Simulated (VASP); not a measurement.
ZnCdSe2:

```
Cd Se Zn
1.0
     4.15045    0.00000    0.00000
     0.00000    4.15045    0.00000
     0.00000    0.00000    5.96197
Cd Se Zn
1 2 1
Direct
  0.00000 0.00000 0.00000
  0.50000 0.00000 0.27392
  0.00000 0.50000 0.72608
  0.50000 0.50000 0.50000
```

The cell comes from a database or a generator and needn't be the stable form of this composition.

Base run:

| Quantity | Value |
| --- | --- |
| Program | VASP 6.6.1 |
| Functional | AM05 |
| Potentials or basis | VASP PAW PBE potentials, release 64 (Cd, Se, Zn) |
| Cutoff | 520 eV |
| k mesh | 5 × 5 × 4 |
| Occupations | fermi-dirac, width 0.05 eV |
| Spin | no spin polarisation |

Its results: band gap on the k mesh 0.77 eV, direct; pressure -0.4 GPa; largest force 0.038 eV/Å.

The run is repeated on the same cell with these changes: functional from AM05 to BLYP. What comes out?

Band gap on the k mesh 0.75 eV, direct; pressure 5.1 GPa; largest force 0.014 eV/Å.

BLYP binds less tightly than AM05, so the same cell stands under more pressure.

Caveats: the PAW data sets were made with another functional, which shifts forces and pressure a little.

Wall times with 4 atoms in the input: AM05 band structure, 2.3 min; BLYP band structure, 2.5 min. They ran on one MPI rank of AMD EPYC 9R45 (Zen 5). Launch command: `mpirun -np 1 vasp_std > vasp.out`. The times give a sense of scale, and aren't a controlled comparison. The hosts were shared with other jobs, which can slow a run.
